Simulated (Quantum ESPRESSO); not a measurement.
# Ti (P6_3/mmc) in Quantum ESPRESSO: further runs

Runs on Ti. Level: LDA. Tasks: single point, equation of state.

All numbers are computed with Quantum ESPRESSO 7.5; they aren't measurements. Logs are shortened: lines on timing, memory, paths and dates and some standing lists are left out, and cuts for length are marked.

**1. The structure**

Symmetry: P6_3/mmc, No. 194, hexagonal system. The conventional cell has a = 2.950 Å, b = 2.950 Å, c = 4.680 Å, α = 90.00°, β = 90.00°, γ = 120.00°. Around Ti (site symmetry -6m2) lie 12 Ti at 2.89 to 2.95 Å.

**2. Single point, LDA, 16.58 Å³/atom**

Contents of pw.in:

```
&CONTROL
  calculation = 'scf'
  prefix = 'pwscf'
  outdir = './tmp'
  pseudo_dir = './pseudo'
  tstress = .true.
  disk_io = 'nowf'
/
&SYSTEM
  ibrav = 0
  nat = 2
  ntyp = 1
  ecutwfc = 45
  ecutrho = 360
  nbnd = 19
  occupations = 'smearing'
  smearing = 'fd'
  degauss = 0.00367493
/
&ELECTRONS
  conv_thr = 4d-10
  electron_maxstep = 120
  mixing_beta = 0.5
/
ATOMIC_SPECIES
Ti    47.8670 ti_lda_v1.4.uspp.F.UPF
CELL_PARAMETERS angstrom
   2.8897790207    0.0000000000    0.0000000000
  -1.4448895104    2.5026220433    0.0000000000
   0.0000000000    0.0000000000    4.5844629888
ATOMIC_POSITIONS crystal
Ti     0.6666666667    0.3333333333    0.7500000000
Ti     0.3333333333    0.6666666667    0.2500000000
K_POINTS automatic
10 10 6 0 0 0
```

Potentials or basis: GBRV 1.5 LDA.

Launch:

```console
$ OMP_NUM_THREADS=1 mpirun -n 2 pw.x -nk 2 -in pw.in > pw.out
```

pw.out:

```text
This program is part of the open-source Quantum ESPRESSO suite
     for quantum simulation of materials; please cite
[... 13 lines left out ...]
     --------------------
     sticks:   dense  smooth     PW     G-vecs:    dense   smooth      PW
     Sum         745     367    121                25829     9127    1617

     Using Slab Decomposition

     bravais-lattice index     =            0
     lattice parameter (alat)  =       5.4609  a.u.
     unit-cell volume          =     223.7407 (a.u.)^3
     number of atoms/cell      =            2
     number of atomic types    =            1
     number of electrons       =        24.00
     number of Kohn-Sham states=           19
     kinetic-energy cutoff     =      45.0000  Ry
     charge density cutoff     =     360.0000  Ry
     scf convergence threshold =      4.0E-10
     mixing beta               =       0.5000
     number of iterations used =            8  plain     mixing
     Exchange-correlation=  SLA  PZ   NOGX NOGC
                           (   1   1   0   0   0   0   0)

     celldm(1)=   5.460891  celldm(2)=   0.000000  celldm(3)=   0.000000
     celldm(4)=   0.000000  celldm(5)=   0.000000  celldm(6)=   0.000000

     crystal axes: (cart. coord. in units of alat)
               a(1) = (   1.000000   0.000000   0.000000 )
               a(2) = (  -0.500000   0.866025   0.000000 )
               a(3) = (   0.000000   0.000000   1.586441 )

     reciprocal axes: (cart. coord. in units 2 pi/alat)
               b(1) = (  1.000000  0.577350 -0.000000 )
               b(2) = (  0.000000  1.154701  0.000000 )
               b(3) = (  0.000000 -0.000000  0.630342 )

     PseudoPot. # 1 for Ti read from file:
     ti_lda_v1.4.uspp.F.UPF
     Pseudo is Ultrasoft + core correction, Zval = 12.0
     Generated by new atomic code, or converted to UPF format
     Using radial grid of  851 points,  6 beta functions with:
                l(1) =   0
                l(2) =   0
                l(3) =   1
                l(4) =   1
                l(5) =   2
                l(6) =   2
     Q(r) pseudized with  6 coefficients,  rinner =    1.000   1.000   1.000
                                                       1.000   1.000

     atomic species   valence    mass     pseudopotential
     Ti               12.00    47.86700     Ti( 1.00)

     24 Sym. Ops., with inversion, found (12 have fractional translation)

   Cartesian axes

     site n.     atom                  positions (alat units)
         1        Ti     tau(   1) = (   0.5000000   0.2886751   1.1898305  )
         2        Ti     tau(   2) = (  -0.0000000   0.5773503   0.3966102  )

     number of k points=    56  Fermi-Dirac smearing, width (Ry)=  0.0037
                       cart. coord. in units 2pi/alat
        k(    1) = (   0.0000000   0.0000000   0.0000000), wk =   0.0033333
        k(    2) = (   0.0000000   0.0000000   0.1050570), wk =   0.0066667
        k(    3) = (   0.0000000   0.0000000   0.2101140), wk =   0.0066667
        k(    4) = (   0.0000000   0.0000000  -0.3151709), wk =   0.0033333
        k(    5) = (   0.0000000   0.1154701   0.0000000), wk =   0.0200000
        k(    6) = (   0.0000000   0.1154701   0.1050570), wk =   0.0400000
[... 48 lines left out ...]
        k(   55) = (   0.3000000   0.5196152   0.2101140), wk =   0.0400000
        k(   56) = (   0.3000000   0.5196152  -0.3151709), wk =   0.0200000

     Dense  grid:    25829 G-vectors     FFT dimensions: (  36,  36,  54)

     Smooth grid:     9127 G-vectors     FFT dimensions: (  24,  24,  40)

     Check: negative core charge=   -0.000017

     Initial potential from superposition of free atoms

     starting charge      21.9999, renormalised to      24.0000

     negative rho (up, down):  1.655E-03 0.000E+00
     Starting wfcs are   20 randomized atomic wfcs

     Self-consistent Calculation

     iteration #  1     ecut=    45.00 Ry     beta= 0.50
     Davidson diagonalization with overlap
     ethr =  1.00E-02,  avg # of iterations =  3.5

     negative rho (up, down):  1.788E-03 0.000E+00

     total energy              =    -238.19013367 Ry
     estimated scf accuracy    <       1.18415286 Ry

     iteration #  2     ecut=    45.00 Ry     beta= 0.50
     Davidson diagonalization with overlap
     ethr =  4.93E-03,  avg # of iterations =  2.2

     negative rho (up, down):  1.405E-03 0.000E+00

     total energy              =    -238.47540426 Ry
     estimated scf accuracy    <       0.00568896 Ry

     iteration #  3     ecut=    45.00 Ry     beta= 0.50
     Davidson diagonalization with overlap
     ethr =  2.37E-05,  avg # of iterations =  4.8

     negative rho (up, down):  9.973E-04 0.000E+00

     total energy              =    -238.47682641 Ry
     estimated scf accuracy    <       0.00486562 Ry

     iteration #  4     ecut=    45.00 Ry     beta= 0.50
     Davidson diagonalization with overlap
     ethr =  2.03E-05,  avg # of iterations =  3.4
[... 46 lines left out ...]
     negative rho (up, down):  9.430E-04 0.000E+00

     total energy              =    -238.47903266 Ry
     estimated scf accuracy    <       0.00000001 Ry

     iteration # 10     ecut=    45.00 Ry     beta= 0.50
     Davidson diagonalization with overlap
     ethr =  2.95E-11,  avg # of iterations =  3.9

     negative rho (up, down):  9.429E-04 0.000E+00

     total energy              =    -238.47903267 Ry
     estimated scf accuracy    <          9.9E-09 Ry

     iteration # 11     ecut=    45.00 Ry     beta= 0.50
     Davidson diagonalization with overlap
     ethr =  2.95E-11,  avg # of iterations =  2.7

     negative rho (up, down):  9.429E-04 0.000E+00

     End of self-consistent calculation

          k = 0.0000 0.0000 0.0000 (  1117 PWs)   bands (ev):

   -42.3231 -42.1491 -19.3000 -18.5321 -18.5321 -18.4501 -18.4131 -18.4131
     7.6107  11.0403  14.6141  14.6141  14.7340  14.8178  15.1475  15.1475
    15.5176  15.5176  17.1629

          k = 0.0000 0.0000 0.1051 (  1135 PWs)   bands (ev):

   -42.3117 -42.1609 -19.2454 -18.5242 -18.5242 -18.5096 -18.4211 -18.4211
     7.8544  10.9410  14.4125  14.5126  14.5126  14.5997  15.0168  15.0168
    15.7793  15.7793  17.1733

          k = 0.0000 0.0000 0.2101 (  1152 PWs)   bands (ev):

   -42.2802 -42.1931 -19.0947 -18.6701 -18.5025 -18.5025 -18.4430 -18.4430
     8.5416  10.4581  13.8928  14.2618  14.4308  14.4308  14.7439  14.7439
    16.2942  16.2942  17.0903

          k = 0.0000 0.0000-0.3152 (  1134 PWs)   bands (ev):

   -42.2368 -42.2368 -18.8849 -18.8849 -18.4728 -18.4728 -18.4728 -18.4728
     9.5209   9.5209  13.9157  13.9157  14.5132  14.5132  14.5132  14.5132
    16.7852  16.7852  16.7852

          k = 0.0000 0.1155 0.0000 (  1122 PWs)   bands (ev):

   -42.3107 -42.1441 -19.2738 -18.5863 -18.5500 -18.4692 -18.4612 -18.4201
     7.9033  11.2697  14.1753  14.2481  14.8258  14.9694  15.0958  15.3361
    15.3560  15.3589  17.2487
[... 69 lines left out ...]
   -42.1909 -42.1148 -19.0524 -18.9869 -18.9097 -18.6887 -18.6182 -18.4903
    10.9231  11.7991  12.0282  13.2575  14.3836  14.5687  14.8999  17.0746
    17.2941  17.4044  17.5976

          k = 0.0000 0.4619 0.1051 (  1146 PWs)   bands (ev):

   -42.1858 -42.1199 -19.1209 -18.9711 -18.8729 -18.6756 -18.6006 -18.5038
    10.8810  11.7404  12.2956  13.1078  14.5330  14.6941  14.9442  17.0343
    17.1086  17.3110  17.5429

          k = 0.0000 0.4619 0.2101 (  1142 PWs)   bands (ev):

   -42.1719 -42.1338 -19.1606 -19.0631 -18.7440 -18.6397 -18.5946 -18.5405
    10.9185  11.5258  12.6424  13.1594  14.6275  14.9632  15.1900  16.3784
    17.1958  17.2351  17.4414

          k = 0.0000 0.4619-0.3152 (  1148 PWs)   bands (ev):

   -42.1529 -42.1529 -19.1380 -19.1380 -18.6423 -18.6423 -18.5903 -18.5903
    11.1606  11.1606  13.0164  13.0164  14.9431  14.9431  15.6169  15.6169
    17.3173  17.3173  17.6914

          k = 0.0000-0.5774 0.0000 (  1152 PWs)   bands (ev):

   -42.1722 -42.1157 -19.1076 -18.9585 -18.9309 -18.7041 -18.6586 -18.4993
    11.4555  11.5333  11.8559  13.3331  14.2924  14.4883  15.0691  17.3912
    17.6176  17.6404  18.5098

          k = 0.0000-0.5774 0.1051 (  1142 PWs)   bands (ev):

   -42.1684 -42.1195 -19.1557 -19.0123 -18.8535 -18.6906 -18.6319 -18.5132
    11.1538  11.5700  12.3888  12.9404  14.4535  14.9434  15.0198  17.2213
    17.4733  17.6271  18.1947

          k = 0.0000-0.5774 0.2101 (  1146 PWs)   bands (ev):

   -42.1580 -42.1298 -19.1974 -19.1095 -18.7325 -18.6536 -18.6095 -18.5511
    11.0153  11.4723  12.7086  12.9860  14.8481  14.9194  15.6567  16.4808
    17.4888  17.5901  17.6203

          k = 0.0000-0.5774-0.3152 (  1140 PWs)   bands (ev):

   -42.1439 -42.1439 -19.1812 -19.1812 -18.6421 -18.6421 -18.6026 -18.6026
    11.1687  11.1687  12.9529  12.9529  15.3540  15.3540  15.6339  15.6339
    17.5390  17.5390  17.8836

          k = 0.1000 0.1732 0.0000 (  1134 PWs)   bands (ev):

   -42.2875 -42.1356 -19.2239 -18.6707 -18.6202 -18.5343 -18.4834 -18.4432
     8.4604  11.6661  13.5728  13.7131  14.7678  14.9293  15.2593  15.3199
    15.3328  15.7592  17.3385

          k = 0.1000 0.1732 0.1051 (  1134 PWs)   bands (ev):

   -42.2775 -42.1459 -19.1839 -18.6556 -18.6408 -18.5665 -18.4791 -18.4530
     8.6788  11.6074  13.2901  13.7642  14.6135  14.8436  14.9623  15.4116
    15.7238  15.8701  17.3029

          k = 0.1000 0.1732 0.2101 (  1134 PWs)   bands (ev):

   -42.2499 -42.1740 -19.0731 -18.7567 -18.6152 -18.5612 -18.4997 -18.4791
     9.2988  11.1297  13.1224  13.8728  14.1521  14.6760  14.8725  15.1998
    16.2244  16.3831  17.1216

          k = 0.1000 0.1732-0.3152 (  1134 PWs)   bands (ev):

   -42.2121 -42.2121 -18.9179 -18.9179 -18.5664 -18.5664 -18.5097 -18.5097
    10.2030  10.2030  13.4674  13.4674  14.3217  14.3217  14.9709  14.9709
    16.7340  16.7340  17.0368

          k = 0.1000 0.2887 0.0000 (  1134 PWs)   bands (ev):
[... 145 lines left out ...]
   -42.1450 -42.1231 -19.0042 -18.8928 -18.8391 -18.8313 -18.7330 -18.6982
    12.0050  12.2571  12.4837  12.5405  13.9706  14.2016  15.3272  16.8680
    17.3081  17.3263  19.5213

          k = 0.3000 0.5196 0.1051 (  1145 PWs)   bands (ev):

   -42.1435 -42.1245 -19.0042 -18.9885 -18.8979 -18.7510 -18.6988 -18.6560
    12.0500  12.2839  12.5172  12.6610  13.9652  14.0346  15.2997  16.8443
    16.9672  17.3648  19.7199

          k = 0.3000 0.5196 0.2101 (  1140 PWs)   bands (ev):

   -42.1395 -42.1285 -19.0673 -19.0497 -18.8993 -18.7769 -18.6172 -18.5815
    12.1498  12.2822  12.7022  12.9444  13.7007  13.8770  15.3060  16.1346
    17.0425  17.3872  20.0492

          k = 0.3000 0.5196-0.3152 (  1126 PWs)   bands (ev):

   -42.1339 -42.1339 -19.0876 -19.0876 -18.8408 -18.8408 -18.5663 -18.5663
    12.2357  12.2357  12.9794  12.9794  13.6578  13.6578  15.5475  15.5475
    17.2443  17.2443  20.4364

     the Fermi energy is    13.8276 ev

!    total energy              =    -238.47903267 Ry
     estimated scf accuracy    <          4.9E-11 Ry
     smearing contrib. (-TS)   =      -0.00143367 Ry
     internal energy E=F+TS    =    -238.47759900 Ry

     The total energy is F=E-TS. E is the sum of the following terms:
     one-electron contribution =     -77.34612101 Ry
     hartree contribution      =      47.23733756 Ry
     xc contribution           =     -35.76318498 Ry
     ewald contribution        =    -172.60563057 Ry

     convergence has been achieved in  11 iterations

     Computing stress (Cartesian axis) and pressure

     negative rho (up, down):  9.429E-04 0.000E+00
          total   stress  (Ry/bohr**3)                   (kbar)     P=      -34.59
  -0.00021834  -0.00000000   0.00000000          -32.12       -0.00        0.00
  -0.00000000  -0.00021834  -0.00000000           -0.00      -32.12       -0.00
   0.00000000  -0.00000000  -0.00026868            0.00       -0.00      -39.52

=------------------------------------------------------------------------------=
   JOB DONE.
=------------------------------------------------------------------------------=
```

Wall time 6.7 s (2 MPI ranks of AMD EPYC 9R45 (Zen 5), shared host); peak memory 0.2 GiB.

What came out:

```yaml
Free_energy: -3244.6725 eV
Pressure: -3.5 GPa
Band_gap_on_the_k_mesh: none (metal or under the smearing width)
```

**3. Single point, LDA, 16.93 Å³/atom**

pw.in: that of step 2 with these lines changed.

```diff
@@ -27,5 +27,5 @@
 CELL_PARAMETERS angstrom
-   2.8897790207    0.0000000000    0.0000000000
-  -1.4448895104    2.5026220433    0.0000000000
-   0.0000000000    0.0000000000    4.5844629888
+   2.9101302477    0.0000000000    0.0000000000
+  -1.4550651239    2.5202467229    0.0000000000
+   0.0000000000    0.0000000000    4.6167490031
 ATOMIC_POSITIONS crystal
```

Potentials or basis: GBRV 1.5 LDA.

Launch:

```console
$ OMP_NUM_THREADS=1 mpirun -n 2 pw.x -nk 2 -in pw.in > pw.out
```

Run time: 7 s. Hardware: 2 MPI ranks of AMD EPYC 9R45 (Zen 5), shared host; peak memory 0.22 GiB.

The run converged. Its results:

```
Free energy            : -3244.6523 eV
Pressure               : -5.8 GPa
Band gap on the k mesh : none (metal or under the smearing width)
```

**4. Single point, LDA, 17.28 Å³/atom**

pw.in: that of step 3 with these lines changed.

```diff
@@ -27,5 +27,5 @@
 CELL_PARAMETERS angstrom
-   2.9101302477    0.0000000000    0.0000000000
-  -1.4550651239    2.5202467229    0.0000000000
-   0.0000000000    0.0000000000    4.6167490031
+   2.9302007457    0.0000000000    0.0000000000
+  -1.4651003729    2.5376282840    0.0000000000
+   0.0000000000    0.0000000000    4.6485896576
 ATOMIC_POSITIONS crystal
```

Launch:

```console
$ OMP_NUM_THREADS=1 mpirun -n 2 pw.x -nk 2 -in pw.in > pw.out
```

Wall time 6.9 s (2 MPI ranks of AMD EPYC 9R45 (Zen 5), shared host); peak memory 0.22 GiB.

Results (log left out):

```
Free energy            : -3244.6223 eV
Pressure               : -7.9 GPa
Band gap on the k mesh : none (metal or under the smearing width)
```

**5. Single point, LDA, 17.64 Å³/atom**

pw.in: that of step 4 with these lines changed.

```diff
@@ -27,5 +27,5 @@
 CELL_PARAMETERS angstrom
-   2.9302007457    0.0000000000    0.0000000000
-  -1.4651003729    2.5376282840    0.0000000000
-   0.0000000000    0.0000000000    4.6485896576
+   2.9500000000    0.0000000000    0.0000000000
+  -1.4750000000    2.5547749412    0.0000000000
+   0.0000000000    0.0000000000    4.6800000000
 ATOMIC_POSITIONS crystal
```

Launch:

```console
$ OMP_NUM_THREADS=1 mpirun -n 2 pw.x -nk 2 -in pw.in > pw.out
```

Wall time 6.1 s (2 MPI ranks of AMD EPYC 9R45 (Zen 5), shared host); peak memory 0.22 GiB.

The run converged. Its results:

* Free energy: -3244.5837 eV
* Pressure: -9.7 GPa
* Band gap on the k mesh: none (metal or under the smearing width)

**6. Single point, LDA, 17.99 Å³/atom**

pw.in: that of step 5 with these lines changed.

```diff
@@ -27,5 +27,5 @@
 CELL_PARAMETERS angstrom
-   2.9500000000    0.0000000000    0.0000000000
-  -1.4750000000    2.5547749412    0.0000000000
-   0.0000000000    0.0000000000    4.6800000000
+   2.9695369932    0.0000000000    0.0000000000
+  -1.4847684966    2.5716944736    0.0000000000
+   0.0000000000    0.0000000000    4.7109942807
 ATOMIC_POSITIONS crystal
```

Potentials or basis: GBRV 1.5 LDA.

Launch:

```console
$ OMP_NUM_THREADS=1 mpirun -n 2 pw.x -nk 2 -in pw.in > pw.out
```

Run time: 7 s. Hardware: 2 MPI ranks of AMD EPYC 9R45 (Zen 5), shared host; peak memory 0.22 GiB.

It converged, with:

```yaml
Free_energy: -3244.5371 eV
Pressure: -11.5 GPa
Band_gap_on_the_k_mesh: none (metal or under the smearing width)
```

**7. Single point, LDA, 18.34 Å³/atom**

pw.in: that of step 6 with these lines changed.

```diff
@@ -27,5 +27,5 @@
 CELL_PARAMETERS angstrom
-   2.9695369932    0.0000000000    0.0000000000
-  -1.4847684966    2.5716944736    0.0000000000
-   0.0000000000    0.0000000000    4.7109942807
+   2.9888202413    0.0000000000    0.0000000000
+  -1.4944101206    2.5883942563    0.0000000000
+   0.0000000000    0.0000000000    4.7415860099
 ATOMIC_POSITIONS crystal
```

Launch:

```console
$ OMP_NUM_THREADS=1 mpirun -n 2 pw.x -nk 2 -in pw.in > pw.out
```

Wall time 5.9 s (2 MPI ranks of AMD EPYC 9R45 (Zen 5), shared host); peak memory 0.22 GiB.

The run converged. Its results:

```yaml
Free_energy: -3244.4833 eV
Pressure: -13.0 GPa
Band_gap_on_the_k_mesh: none (metal or under the smearing width)
```

**8. Single point, LDA, 18.69 Å³/atom**

pw.in: that of step 7 with these lines changed.

```diff
@@ -27,5 +27,5 @@
 CELL_PARAMETERS angstrom
-   2.9888202413    0.0000000000    0.0000000000
-  -1.4944101206    2.5883942563    0.0000000000
-   0.0000000000    0.0000000000    4.7415860099
+   3.0078578261    0.0000000000    0.0000000000
+  -1.5039289131    2.6048812885    0.0000000000
+   0.0000000000    0.0000000000    4.7717880089
 ATOMIC_POSITIONS crystal
```

Launch:

```console
$ OMP_NUM_THREADS=1 mpirun -n 2 pw.x -nk 2 -in pw.in > pw.out
```

Wall time 6 s (2 MPI ranks of AMD EPYC 9R45 (Zen 5), shared host); peak memory 0.22 GiB.

It converged, with:

* Free energy: -3244.4230 eV
* Pressure: -14.4 GPa
* Band gap on the k mesh: none (metal or under the smearing width)

**9. Equation of state, LDA**

Potentials or basis: GBRV 1.5 LDA.

No new run: the results of the series are fitted here.

Results:

```
Equilibrium volume                        : 16.11 Å³/atom (rough: see the caveat)
Bulk modulus at fixed shape and positions : 126 GPa (rough)
```

Energy against volume, from the lowest point:
```tsv
volume (Å³/atom)	energy (meV/atom)
16.577	0.00
16.930	10.13
17.283	25.09
17.636	44.42
17.988	67.73
18.341	94.63
18.694	124.76
```

Caveat: the minimum lies near or beyond the end of the volumes run; the cell was scaled at fixed shape and fractional positions, which overstates the stiffness of a crystal with free parameters, most of all of layers and chains.
